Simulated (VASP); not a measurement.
# CeO (Fm-3m) in VASP: a series of runs

One crystal, CeO, is run at these levels: PBE; tasks: single point.

All numbers are computed with VASP 6.6.1; they aren't measurements. Logs are shortened: lines on timing, memory, paths and dates and some standing lists are left out, and cuts for length are marked.

### 1 The crystal as given

It takes space group Fm-3m (No. 225, cubic). The conventional cell has a = 4.966 Å, b = 4.966 Å, c = 4.966 Å, α = 90.00°, β = 90.00°, γ = 90.00°. Ce (site symmetry m-3m) is surrounded by 6 O at 2.48 Å. Around O (site symmetry m-3m) lie 6 Ce at 2.48 Å.

The cell comes from a database or a generator and needn't be the stable form of this composition.

### 2 Single point, PBE, collinear spin, ferromagnetic start

Input file INCAR:

```
PREC = Accurate
ENCUT = 550
EDIFF = 1E-6
ISMEAR = 0
SIGMA = 0.05
LREAL = False
LASPH = True
NELM = 100
ALGO = Normal
ISIF = 2
LWAVE = False
LCHARG = False
ISPIN = 2
MAGMOM = 1 0
LORBIT = 11
LMAXMIX = 6
GGA = PE
ADDGRID = False
```

Input file KPOINTS:

```
Automatic mesh
0
Gamma
  6 6 6
```

Input file POSCAR:

```
CeO
1.0
    0.0000000000      2.4831414422      2.4831414422
    2.4831414422      0.0000000000      2.4831414422
    2.4831414422      2.4831414422      0.0000000000
Ce O
1 1
Direct
    0.0000000000      0.0000000000      0.0000000000
    0.5000000000      0.5000000000      0.5000000000
```

Potentials or basis: VASP PAW PBE potentials, release 64 (Ce, O_s).

The run is started by

```bash
> cat potpaw_PBE.64/Ce/POTCAR potpaw_PBE.64/O_s/POTCAR > POTCAR
> mpirun -np 1 vasp_std > vasp.out
```

OUTCAR:

```text
PREC = Accurate
   ENCUT = 550
   EDIFF = 1E-6
   ISMEAR = 0
   LREAL = False
   LASPH = True
   NELM = 100
   ISIF = 2
   ISPIN = 2
   LORBIT = 11
   GGA = PE

 Found     16 irreducible k-points:

 Following reciprocal coordinates:
            Coordinates               Weight
  0.000000  0.000000  0.000000      1.000000
  0.166667  0.000000  0.000000      8.000000
  0.333333  0.000000  0.000000      8.000000
  0.500000  0.000000  0.000000      4.000000
  0.166667  0.166667  0.000000      6.000000
  0.333333  0.166667  0.000000     24.000000
   k-points           NKPTS =     16   k-points in BZ     NKDIM =     16   number of bands    NBANDS=     14
   number of dos      NEDOS =    301   number of ions     NIONS =      2
   total plane-waves  NPLWV =  21952
   dimension x,y,z NGX =    28 NGY =   28 NGZ =   28
   dimension x,y,z NGXF=    56 NGYF=   56 NGZF=   56
   ions per type =               1   1
   NGX,Y,Z   is equivalent  to a cutoff of  13.26, 13.26, 13.26 a.u.
   NGXF,Y,Z  is equivalent  to a cutoff of  26.51, 26.51, 26.51 a.u.
 SYSTEM =  unknown system
   PREC   = accura    normal or accurate (medium, high low for compatibility)
   ISTART =      0    job   : 0-new  1-cont  2-samecut
   ICHARG =      2    charge: 1-file 2-atom 10-const
   ISPIN  =      2    spin polarized calculation?
   LNONCOLLINEAR =      F non collinear calculations
   LSORBIT =      F    spin-orbit coupling
   LASPH  =      T    aspherical Exc in radial PAW
   ENCUT  =  550.0 eV  40.42 Ry    6.36 a.u.   6.72  6.72  6.72*2*pi/ulx,y,z
   NELM   =    100;   NELMIN=  2; NELMDL= -5     # of ELM steps
   EDIFF  = 0.1E-05   stopping-criterion for ELM
   LREAL  =      F    real-space projection
   EDIFFG = 0.1E-04   stopping-criterion for IOM
   NSW    =      0    number of steps for IOM
   IBRION =     -1    ionic relax: 0-MD 1-quasi-New 2-CG
   NFREE  =      0    steps in history (QN), initial steepest desc. (CG)
   ISIF   =      2    stress and relaxation
   ISYM   =      2    0-nonsym 1-usesym 2-fastsym
   POTIM  = 0.5000    time-step for ionic-motion
   TEBEG  =    0.0;   TEEND  =   0.0 temperature during run
   PSTRESS=    0.0 pullay stress
   NELECT =      18.0000    total number of electrons
   NUPDOWN=      -1.0000    fix difference up-down
   EMIN   =  10.00;   EMAX   =-10.00  energy-range for DOS
   EFERMI =   0.00;   METHOD = LEGACY
   ISMEAR =     0;   SIGMA  =   0.05  broadening in eV -4-tet -1-fermi 0-gaus
   EFERMI_NEDOS =   21; number of points for ismear=-14 and -15
   IALGO  =     38    algorithm
   IMIX   =      4    mixing-type and parameters
     AMIX     =   0.40;   BMIX     =  1.00
     AMIX_MAG =   1.60;   BMIX_MAG =  1.00
  volume/ion in A,a.u.               =      15.31       103.32
  Fermi-wavevector in a.u.,A,eV,Ry     =   1.371369  2.591511 25.587823  1.880652
  Thomas-Fermi vector in A             =   2.497072
   LORBIT       =     11    0 simple, 1 ext, 2 COOP (PROOUT), +10 PAW based schemes
   GGA     = PE    functional components
   LHFCALC =     F    Hartree Fock is set to
   AEXX    =    0.0000 exact exchange contribution
   IVDW    =     0    specifies the selected vdW correction
   LEPSILON=     F    determine dielectric tensor
   LRPA    =     F    only Hartree local field effects (RPA)
 spin polarized calculation
 Gauss-broadening in eV      SIGMA  =   0.05
  energy-cutoff  :      550.00
  volume of cell :       30.62
 maximum number of plane-waves:       934
   NGX = 13   NGY = 13   NGZ = 13

 number of electron      18.0000000 magnetization      -0.0850296

 number of electron      18.0000000 magnetization       0.1586598

 Free energy of the ion-electron system (eV)
  ---------------------------------------------------
  ext. energy  EPLUGINS =         0.00000000
  ---------------------------------------------------
  free energy    TOTEN  =       -16.64013873 eV

  energy without entropy =      -16.63602980  energy(sigma->0) =      -16.63808427

 E-fermi :  10.2689     XC(G=0): -11.8575

 val. band max:       10.2210712199   @ k =  -0.3333   0.3333   0.1667
 cond. band min:      10.2823148834   @ k =  -0.3333   0.3333   0.1667
 fundamental gap:      0.0612436635
 Fermi energy:        10.2688716741

 spin component 1

 k-point     1 :       0.0000    0.0000    0.0000
  band No.  band energies     occupation
      1     -24.7092      1.00000
      2      -9.0823      1.00000
      3      -6.4822      1.00000
      4      -6.4822      1.00000
      5      -6.4822      1.00000
      6       5.5477      1.00000
      7       5.5477      1.00000
      8       5.5477      1.00000
      9      10.0822      1.00000
     10      11.1577      0.00000
     11      11.1577      0.00000
     12      11.1577      0.00000
     13      11.2881      0.00000
     14      11.2881      0.00000

 k-point     2 :       0.1667    0.0000    0.0000
  band No.  band energies     occupation
      1     -24.6132      1.00000
      2      -9.7561      1.00000
      3      -6.5228      1.00000
      4      -6.5228      1.00000
      5      -6.0999      1.00000
      6       4.9636      1.00000
      7       5.1486      1.00000
      8       5.1486      1.00000
      9       9.8200      1.00000
     10      10.7683      0.00000
     11      10.7683      0.00000
     12      11.0542      0.00000
     13      11.1760      0.00000
     14      11.2009      0.00000

 k-point     3 :       0.3333    0.0000    0.0000
  band No.  band energies     occupation
      1     -24.4114      1.00000
      2     -10.7944      1.00000
      3      -6.6012      1.00000
      4      -6.6012      1.00000
      5      -5.6489      1.00000
      6       4.0312      1.00000
      7       4.4676      1.00000
      8       4.4676      1.00000
      9      10.0274      1.00000
     10      10.6072      0.00000
     11      10.6072      0.00000
     12      10.9941      0.00000
     13      11.0101      0.00000
     14      11.0101      0.00000

 k-point     4 :       0.5000    0.0000    0.0000
  band No.  band energies     occupation
      1     -24.3054      1.00000
      2     -11.2426      1.00000
      3      -6.6391      1.00000
      4      -6.6391      1.00000
      5      -5.4962      1.00000
      6       3.6293      1.00000
      7       4.1695      1.00000
      8       4.1695      1.00000
      9      10.3884      0.00036
     10      10.5681      0.00000
     11      10.5681      0.00000
     12      10.9614      0.00000
     13      10.9614      0.00000
     14      11.0031      0.00000

 k-point     5 :       0.1667    0.1667    0.0000
  band No.  band energies     occupation
      1     -24.5822      1.00000
      2      -9.7621      1.00000
      3      -6.7020      1.00000
      4      -6.7020      1.00000
      5      -6.0170      1.00000
      6       4.4351      1.00000
      7       5.5839      1.00000
      8       5.5839      1.00000
      9       9.4380      1.00000
     10      10.8125      0.00000
     11      10.8125      0.00000
     12      10.9865      0.00000
     13      11.0368      0.00000
     14      11.1222      0.00000

 k-point     6 :       0.3333    0.1667    0.0000
  band No.  band energies     occupation
      1     -24.4173      1.00000
      2     -10.3991      1.00000
      3      -6.8477      1.00000
      4      -6.8337      1.00000
      5      -6.0487      1.00000
      6       4.3128      1.00000
      7       5.1410      1.00000
      8       5.2654      1.00000
      9       9.3478      1.00000
     10      10.6850      0.00000
     11      10.6925      0.00000
     12      10.8704      0.00000
     13      10.9477      0.00000
     14      11.0299      0.00000

 [... further k-points ...]

 spin component 2

 k-point     1 :       0.0000    0.0000    0.0000
  band No.  band energies     occupation
      1     -24.6456      1.00000
      2      -9.0858      1.00000
      3      -6.4253      1.00000
      4      -6.4253      1.00000
      5      -6.4253      1.00000
      6       5.5510      1.00000
      7       5.5510      1.00000
      8       5.5510      1.00000
      9      10.1528      0.99949
     10      11.2337      0.00000
     11      11.2337      0.00000
     12      11.2338      0.00000
     13      11.3469      0.00000
     14      11.3469      0.00000

 k-point     2 :       0.1667    0.0000    0.0000
  band No.  band energies     occupation
      1     -24.5494      1.00000
      2      -9.7481      1.00000
      3      -6.4655      1.00000
      4      -6.4655      1.00000
      5      -6.0548      1.00000
      6       4.9746      1.00000
      7       5.1526      1.00000
      8       5.1526      1.00000
      9       9.8925      1.00000
     10      10.8408      0.00000
     11      10.8408      0.00000
     12      11.1307      0.00000
     13      11.2478      0.00000
     14      11.2814      0.00000

 k-point     3 :       0.3333    0.0000    0.0000
  band No.  band energies     occupation
      1     -24.3472      1.00000
      2     -10.7775      1.00000
      3      -6.5433      1.00000
      4      -6.5433      1.00000
      5      -5.6135      1.00000
      6       4.0517      1.00000
      7       4.4729      1.00000
      8       4.4729      1.00000
      9      10.1024      1.00000
     10      10.6824      0.00000
     11      10.6824      0.00000
     12      11.0709      0.00000
     13      11.0929      0.00000
     14      11.0929      0.00000

 k-point     4 :       0.5000    0.0000    0.0000
  band No.  band energies     occupation
      1     -24.2408      1.00000
      2     -11.2233      1.00000
      3      -6.5810      1.00000
      4      -6.5810      1.00000
      5      -5.4635      1.00000
      6       3.6533      1.00000
      7       4.1752      1.00000
      8       4.1752      1.00000
      9      10.4676      0.00000
     10      10.6443      0.00000
     11      10.6443      0.00000
     12      11.0446      0.00000
     13      11.0446      0.00000
     14      11.0768      0.00000

 k-point     5 :       0.1667    0.1667    0.0000
  band No.  band energies     occupation
      1     -24.5183      1.00000
      2      -9.7546      1.00000
      3      -6.6453      1.00000
      4      -6.6453      1.00000
      5      -5.9708      1.00000
      6       4.4434      1.00000
      7       5.5879      1.00000
      8       5.5879      1.00000
      9       9.5102      1.00000
     10      10.8879      0.00000
     11      10.8879      0.00000
     12      11.0618      0.00000
     13      11.1187      0.00000
     14      11.1848      0.00000

 k-point     6 :       0.3333    0.1667    0.0000
  band No.  band energies     occupation
      1     -24.3531      1.00000
      2     -10.3852      1.00000
      3      -6.7909      1.00000
      4      -6.7764      1.00000
      5      -6.0100      1.00000
      6       4.3233      1.00000
      7       5.1497      1.00000
      8       5.2700      1.00000
      9       9.4215      1.00000
     10      10.7606      0.00000
     11      10.7686      0.00000
     12      10.9533      0.00000
     13      11.0256      0.00000
     14      11.1025      0.00000

 [... further k-points ...]

------------------------ aborting loop because EDIFF is reached ----------------------------------------

  FORCE on cell =-STRESS in cart. coord.  units (eV):
  Direction    XX          YY          ZZ          XY          YZ          ZX
  --------------------------------------------------------------------------------------
  -------------------------------------------------------------------------------------
  Total        0.3878452      0.3878452      0.3878452     -0.0000000      0.0000000     -0.0000000
  in kB       20.2924564     20.2924564     20.2924564     -0.0000000      0.0000000     -0.0000000
  external PRESSURE =      20.2924564 kB  Pullay stress =       0.0000000 kB

 VOLUME and BASIS-vectors are now :
 -----------------------------------------------------------------------------
  energy-cutoff  :      550.00
  volume of cell :       30.62
      direct lattice vectors                 reciprocal lattice vectors
     0.000000000  2.483141442  2.483141442    -0.201357841  0.201357841  0.201357841
     2.483141442  0.000000000  2.483141442     0.201357841 -0.201357841  0.201357841
     2.483141442  2.483141442  0.000000000     0.201357841  0.201357841 -0.201357841

 POSITION                                       TOTAL-FORCE (eV/Angst)
 -----------------------------------------------------------------------------------
      0.00000      0.00000      0.00000         0.000000     -0.000000      0.000000
      2.48314      2.48314      2.48314        -0.000000      0.000000     -0.000000
 -----------------------------------------------------------------------------------
    total drift:                                0.000000      0.000000      0.000000

  FREE ENERGIE OF THE ION-ELECTRON SYSTEM (eV)
  ---------------------------------------------------
  free  energy   TOTEN  =       -16.6401387338 eV

  energy  without entropy=      -16.6360297989  energy(sigma->0) =      -16.63808427

 total charge

# of ion       s       p       d       f       tot
--------------------------------------------------
    1        2.021   5.723   0.970   1.117   9.831
    2        1.785   4.125   0.000   0.000   5.911
--------------------------------------------------
tot          3.806   9.849   0.970   1.117  15.742

 magnetization (x)

# of ion       s       p       d       f       tot
--------------------------------------------------
    1       -0.000   0.001   0.021   0.111   0.132
    2       -0.000  -0.005   0.000   0.000  -0.005
--------------------------------------------------
tot         -0.000  -0.004   0.021   0.111   0.127
```

Wall time 13 s (1 thread of Intel Xeon 6975P-C (Granite Rapids), shared host); peak memory 0.18 GiB.

These settings aren't checked as converged: the numbers below hold their error.

What came out:

```yaml
Free_energy: -16.6401 eV
Pressure: 2.0 GPa
Band_gap_on_the_k_mesh: none (metal or under the smearing width)
Net_moment: 0.16 μB per cell
Site_moments: Ce +0.13; O -0.01 μB
Valence_electrons_inside_the_program's_atomic_spheres: Ce 9.83; O 5.91
```

Caveat: the k mesh is coarse (spacing up to 0.37 Å⁻¹), so the values aren't converged; the magnetic or orbital state may not be the lowest; spin-orbit coupling is left out, which moves the levels of the heavy elements; without U or exact exchange the f levels are misplaced, which can close gaps and shift moments and volumes.

### 3 Single point, PBE, collinear spin, ferromagnetic start

Edit INCAR of step 2 so:

```diff
@@ -1,3 +1,3 @@
 PREC = Accurate
-ENCUT = 550
+ENCUT = 450
 EDIFF = 1E-6
```

Input file KPOINTS:

```
Automatic mesh
0
Gamma
  7 7 7
```

POSCAR is that of step 2.

Potentials or basis: VASP PAW PBE potentials, release 64 (Ce, O_s).

The run is started by

```bash
> cat potpaw_PBE.64/Ce/POTCAR potpaw_PBE.64/O_s/POTCAR > POTCAR
> mpirun -np 1 vasp_std > vasp.out
```

Wall time 9.2 s (1 thread of Intel Xeon 6975P-C (Granite Rapids), shared host); peak memory 0.16 GiB.

These settings aren't checked as converged: the numbers below hold their error.

What came out:

| Quantity | Value |
| --- | --- |
| Free energy | -16.6552 eV |
| Pressure | 1.3 GPa |
| Band gap on the k mesh | none (metal or under the smearing width) |
| Net moment | 0.02 μB per cell |
| Valence electrons inside the program's atomic spheres | Ce 9.82; O 5.90 |

Caveat: the magnetic or orbital state may not be the lowest; spin-orbit coupling is left out, which moves the levels of the heavy elements; without U or exact exchange the f levels are misplaced, which can close gaps and shift moments and volumes.

### 4 The reference run

An earlier run on the cell as given: functional PBE; potentials or basis VASP PAW PBE potentials, release 64 (Ce, O); cutoff 520 eV; k mesh 9 × 9 × 9; occupations fermi-dirac, width 0.05 eV; collinear spin, ferromagnetic start; starting moments [1.0, 0.0] μB.

* Pressure: 1.6 GPa
* Band gap on the k mesh: none (metal or under the smearing width)
* Net moment: 0.00 μB per cell
* Valence electrons inside the program's atomic spheres: Ce 9.83; O 4.99
